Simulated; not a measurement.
# GaGeTe: the cost of one run

The runs shown are made with an electronic-structure code. PAW datasets, plane waves, zero pressure. The values are computed, spin-unpolarised, and not measurements.

### 1 Starting point

Space group R-3m (No. 166), trigonal; conventional cell a = 4.072 Å, c = 36.015 Å, 28.73 Å³ an atom. Ga has 1 Ge at 2.44 Å and 3 Te at 2.67 Å; Ge has 1 Ga at 2.44 Å and 3 Ge at 2.48 Å; Te has 3 Ga at 2.67 Å.

As a file:

```
CELL_PARAMETERS angstrom
2.03608 1.17553 12.00491
-2.03608 1.17553 12.00491
0.00000 -2.35107 12.00491
ATOMIC_POSITIONS crystal
Ga 0.25459 0.25459 0.25459
Ga 0.74541 0.74541 0.74541
Ge 0.32224 0.32224 0.32224
Ge 0.67776 0.67776 0.67776
Te 0.11363 0.11363 0.11363
Te 0.88637 0.88637 0.88637
```

### 2 Relaxation with PBE-D3(BJ)

input.yaml reads:

```yaml
crystal:
  lattice:
    - [2.0360825463, 1.1755328062, 12.0049082522]
    - [-2.0360825463, 1.1755328062, 12.0049082522]
    - [0.0, -2.3510656124, 12.0049082522]
  atoms:
    - { symbol: Ga, position: [0.25459297, 0.25459297, 0.25459297] }
    - { symbol: Ga, position: [0.74540703, 0.74540703, 0.74540703] }
    - { symbol: Ge, position: [0.32223687, 0.32223687, 0.32223687] }
    - { symbol: Ge, position: [0.67776313, 0.67776313, 0.67776313] }
    - { symbol: Te, position: [0.11363475, 0.11363475, 0.11363475] }
    - { symbol: Te, position: [0.88636525, 0.88636525, 0.88636525] }
kpoints:
  mp_grid: { grid: [6, 6, 6] }
hamiltonian:
  xc: pbe
  dispersion: d3bj
scf:
  occupations: { method: fermi_dirac, width: 0.02 }
relax:
  f_tol: 0.005
  cell: {}
output:
  write_density: true
  write_potential: true
  elf: true
  volumetric_format: npy
```

Run with:

```bash
$ dft run input.yaml --threads 4 --pin off --max-ram 5529MiB --backend cpu --events-out ev --progress --plain --runs-dir out
```

What time and memory should one allow on 4 threads of Arm Neoverse V1, shared host?

About 37 s, with a peak of 0.71 GiB.
